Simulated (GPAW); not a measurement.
## MoPd in GPAW: the effect of target pressure

MoPd:

```
CELL_PARAMETERS angstrom
2.79390 0.00000 0.00000
-1.39695 2.41958 0.00000
0.00000 0.00000 4.56637
ATOMIC_POSITIONS crystal
Pd 0.33333 0.66667 0.00000
Mo 0.66667 0.33333 0.50000
```

The cell comes from a database or a generator and needn't be the stable form of this composition.

Alike in all runs:

| Quantity | Value |
| --- | --- |
| Program | GPAW 26.7.0 |
| Task | relaxation of cell and atoms |
| Functional | PBE |
| Potentials or basis | GPAW PAW data sets (gpaw-data 1.2.1) |
| Cutoff | 600 eV |
| Basis | pw |
| k mesh | 8 × 8 × 4 |
| Occupations | fermi-dirac, width 0.05 eV |
| Spin | no spin polarisation |

Each run relaxes the cell or the atoms first.

| target pressure | target pressure | relaxed volume (Å³/atom) |
| --- | --- | --- |
| 0 GPa | - | 15.31 |
| 2 GPa | 2 GPa | 15.18 |
| 5 GPa | 5 GPa | ? |
| 10 GPa | 10 GPa | 14.71 |
| 20 GPa | 20 GPa | 14.21 |
| 30 GPa | 30 GPa | 13.80 |

Problem. What does the run with target pressure 5 GPa give?

Solution. Relaxed volume 14.99 Å³/atom.

Worked out: In Murnaghan's law V^(-B') rises as a straight line in P. The other rows fit best with B' = 4.5, V0 = 15.31 Å³/atom and B0 = 226 GPa, which gives 14.99 Å³/atom at 5 GPa, against the run's 14.99.

Caveats: the real-space grid changes only in steps as the cell moves.

Cost: 6 timed runs behind this (PBE cell relaxation; inputs of 2 atoms) needed 72 to 96 s of wall time each (median 79 s), on one thread of Arm Neoverse V1. The hosts were shared with other jobs, which can slow a run.
